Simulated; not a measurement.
# What spin–orbit coupling does to the bands of Na2Te

```
Na Te
1.0
     0.00000    3.65700    3.65700
     3.65700    0.00000    3.65700
     3.65700    3.65700    0.00000
Na Te
2 1
Direct
  0.25000 0.25000 0.25000
  0.75000 0.75000 0.75000
  0.00000 0.00000 0.00000
```

Atom numbers follow the list: Na1, Na2, Te3.

The cell is COD entry 1010877, as deposited and not checked against the literature; nothing was relaxed. It differs from other determinations.

Levels of theory: DFT, PBE, all-electron LAPW, scalar-relativistic; DFT, PBE, all-electron LAPW, Dirac equation with spin-orbit coupling.

Sampling and basis: a Γ-centred 8×8×8 k mesh, Fermi–Dirac smearing of 0.03 eV, basis error target 0.5 meV/atom, no spin polarisation.

Levels between -8 and 5 eV, each run counted from its own valence-band top. Scalar levels are listed once for both spins; with the coupling every spinor state is counted. Levels near the edges of the range can cross them.

At Γ (0.000, 0.000, 0.000) the scalar-relativistic levels are 0.00 (×3), 2.05. What are they with spin–orbit coupling?

-0.75 (×2), 0.00 (×4), 1.81 (×2).

At X (0.500, 0.000, 0.500) the scalar-relativistic levels are -1.64, -0.59 (×2), 3.06, 4.11. What are they with spin–orbit coupling?

-1.96 (×2), -0.98 (×2), -0.63 (×2), 2.82 (×2), 3.87 (×2).

Without the coupling the gap is 2.05 eV, direct at Γ. And with it?

1.81 eV, direct at Γ.

Time and hardware: of two timed runs behind this (inputs of 3 atoms), the shorter needed 4.9 s of wall time and the longer 99 s, on one thread of Intel Xeon at 2.7 GHz (where recorded). Launch command of the longer: `dft run input.yaml --threads 1 --pin off --max-ram 4096MiB --backend cpu --events-out ev --progress --plain --runs-dir out`. Some hosts were shared, and the program was a development build.
